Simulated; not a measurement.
A crystal relaxed with r2SCAN+rVV10 has space group I4/mcm (No. 140) and a = 8.278 Å, c = 7.681 Å.

| atom | site | x | y | z |
| --- | --- | --- | --- | --- |
| Tl | 4a | 0.0000 | 0.0000 | 0.2500 |
| Xx | 4b | 0.5000 | 0.0000 | 0.2500 |
| I | 8h | 0.1821 | 0.6821 | 0.0000 |

r2SCAN gives a direct gap of 1.81 eV at M. With HSE06 the gap is 2.03 eV and direct, at M. The PBE gap is direct at M: 1.43 eV. Meshes: r2SCAN 4×4×4, HSE06 4×4×4, PBE 4×4×4. r2SCAN's ε∞ is 6.0 along x and y, 6.3 along z.

Question: Which element is Xx?
A. Ag
B. Li
C. Au
D. Cu

Answer: A. Xx is Ag: TlAgI2 (started from an entry of an open crystallographic database). Around Tl lie 8 I at 3.59 Å; around Ag lie 4 I at 2.87 Å; around I lie 2 Ag at 2.87 Å and 4 Tl at 3.59 Å.

(Simulation; spin polarisation is off.)

Spin-orbit coupling is left out; in compounds of Pb, Bi, Tl or Hg it can lower a gap by up to about 1 eV, split its edges or invert the bands.

For a response run the program warns that the ground state's bands aren't all converged, so ε∞ carries an extra error.

Time and hardware: 7 timed runs behind this (inputs of 8 atoms) took 16 s to 3.6 min of wall time each (median 56 s), on 2 threads of AMD EPYC 7R13 (Zen 3), plus one NVIDIA H100 GPU for 3 of the runs. The hosts were shared with other jobs. The program was a development build.
